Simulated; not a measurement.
**LaNi2P2**

```yaml
crystal:
  lattice:
    - [-2.00350, 2.00350, 4.81600]
    - [2.00350, -2.00350, 4.81600]
    - [2.00350, 2.00350, -4.81600]
  atoms:
    - { symbol: La, position: [0.00000, 0.00000, 0.00000] }
    - { symbol: Ni, position: [0.75000, 0.25000, 0.50000] }
    - { symbol: Ni, position: [0.25000, 0.75000, 0.50000] }
    - { symbol: P, position: [0.37600, 0.37600, 0.00000] }
    - { symbol: P, position: [0.62400, 0.62400, 0.00000] }
```

Atom numbers follow the list: La1, Ni2, Ni3, P4, P5.

The cell is COD entry 1538578, as deposited and not checked against the literature; nothing was relaxed.

No spin–orbit coupling, which matters for the heavy atoms here.

Methods: DFT, PBE, all-electron LAPW, scalar-relativistic; DFT, PBE, PAW with the program's default frozen-core files, scalar-relativistic.

For LAPW: a Γ-centred 8×8×10 k mesh, Fermi–Dirac smearing of 0.05 eV, basis error target 1 meV/atom, spin-polarised from start moments Ni2 1.5, Ni3 1.5 μB (the moments died away, and the run ended non-magnetic); this mesh doesn't keep the crystal's whole symmetry, which leaves small spurious terms. PAW takes a cutoff of 420 eV at this cell. The runs share mesh, smearing and spin set-up. Values come from LAPW unless marked.

```
Pressure at this cell                                                                                                  : -0.54 GPa
Band gap                                                                                                               : none: bands cross the Fermi level, a metal
Stress xx, yy, zz (compression positive)                                                                               : -0.36, -0.36, -0.91 GPa
Largest force                                                                                                          : 0.676 eV/Å on P4
Density of states at the Fermi level (0.2 eV bin)                                                                      : 1.85 states/eV per cell
Löwdin charges (with 0.55 e of the cell spilling out of the atomic basis, so their sizes and signs hang on that basis) : La1 -0.15, Ni2 0.57, P4 -0.22 e
Bader charges (from the PAW run)                                                                                       : La1 +1.45, Ni2 0.00, P4 -0.73 e
Volume per atom                                                                                                        : 15.47 Å³
```

Run times: of two timed runs behind this (inputs of 5 atoms), the shorter took 2.7 min of wall time and the longer 6.5 min, on 2 threads (processor not recorded). The program was a development build.
